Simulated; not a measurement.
The system is NiPt.

```
Pt Ni
1.0
     2.70994    0.00000    0.00000
     0.00000    2.70994    0.00000
     0.00000    0.00000    3.57832
Pt Ni
1 1
Cartesian
  0.0000 0.0000 0.0000
  1.3550 1.3550 1.7892
```

The cell comes from a database or a generator and needn't be the stable form of this composition.

Base run:

| Item | Value |
| --- | --- |
| Program | unnamed code |
| Functional | PBEsol |
| Potentials or basis | all-electron LAPW, scalar-relativistic |
| Cutoff | 291 eV (chosen from the basis error) |
| Basis error allowed | 0.001 eV/atom |
| k mesh | 10 × 10 × 8 |
| Occupations | fermi-dirac, width 0.05 eV |
| Spin | collinear spin, ferromagnetic start |
| Starting moments | [0.0, 1.0] μB |

Its results: band gap on the k mesh none (metal or under the smearing width); pressure -5.4 GPa.

Problem. The run is repeated on the same cell with these changes: spin from collinear spin, ferromagnetic start to no spin polarisation. What comes out?

Solution. Band gap on the k mesh none (metal or under the smearing width); pressure -7.2 GPa.

Timing: of two timed runs behind this (PBEsol single point; inputs of 2 atoms), the shorter needed 28 s of wall time and the longer 72 s, on 2 threads of Intel Xeon Platinum 8259CL (Skylake/Cascade Lake). The hosts were shared, and the program was a development build.
